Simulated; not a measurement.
## EuCd, one cell by several methods

```yaml
crystal:
  lattice:
    - [3.91685, 0.00000, 0.00000]
    - [0.00000, 3.91685, 0.00000]
    - [0.00000, 0.00000, 3.91685]
  atoms:
    - { symbol: Eu, position: [0.50000, 0.50000, 0.50000] }
    - { symbol: Cd, position: [0.00000, 0.00000, 0.00000] }
```

Atoms are numbered in the order listed.

Structure from Materials Project entry mp-580236 (possibly hypothetical), not relaxed further.

Where the f shell is localised, expect the real compound to differ from this run without U.

The magnetic state is the one reached from the start moments; no search over orders was made, so it needn't be the ground state.

Spin–orbit coupling is left out, though it moves levels of the heavy atoms by tenths of an eV or more.

Methods: DFT, LDA, PAW with the program's default frozen-core files, scalar-relativistic; DFT, LDA, all-electron PAW with datasets made for the crystal, scalar-relativistic; DFT, LDA, all-electron LAPW, scalar-relativistic.

For PAW: a Γ-centred 11×11×11 k mesh, Fermi–Dirac smearing of 0.05 eV, cutoff 420 eV, spin-polarised from start moments Eu1 7 μB; the PAW files were made with PBE, and the program remakes their frozen cores for this functional. The crystal-made all-electron datasets (AE datasets) take a cutoff of 280 eV at this cell. LAPW targets a basis error of 0.25 meV/atom. The runs share mesh, smearing and spin set-up. Plane-wave (PAW) pressures include the program's estimate of the Pulay term.

Stress and pressure are positive in compression.

Levels count from the Fermi level.

```json
{"quantity": "pressure (GPa)", "PAW": "?", "AE datasets": "-3.87", "LAPW": "-3.87"}
{"quantity": "moment of the cell (μB)", "PAW": "7.032", "AE datasets": "7.035", "LAPW": "7.036"}
{"quantity": "highest filled spin-up level at X (eV)", "PAW": "-0.263", "AE datasets": "-0.266", "LAPW": "-0.266"}
{"quantity": "lowest empty spin-up level at X (eV)", "PAW": "?", "AE datasets": "0.745", "LAPW": "0.745"}
{"quantity": "highest filled spin-up level at Γ (eV)", "PAW": "-0.308", "AE datasets": "-0.311", "LAPW": "-0.311"}
{"quantity": "lowest empty spin-up level at Γ (eV)", "PAW": "?", "AE datasets": "0.482", "LAPW": "0.482"}
{"quantity": "highest filled spin-up level at M (eV)", "PAW": "-0.262", "AE datasets": "-0.266", "LAPW": "-0.265"}
{"quantity": "lowest empty spin-up level at M (eV)", "PAW": "0.269", "AE datasets": "0.269", "LAPW": "0.269"}
```

(1) Give the missing entry: row "lowest empty spin-up level at Γ (eV)", column "PAW".

(2) What belongs in the row "lowest empty spin-up level at X (eV)", column "PAW"?

(3) Fill in "PAW" for the row "pressure (GPa)".

Answers

(1) 0.474.

(2) 0.737.

(3) -3.93.

Timing: 3 timed runs behind this (inputs of 2 atoms) took 32 to 99 s of wall time each, on one thread (processor not recorded). The program was a development build.
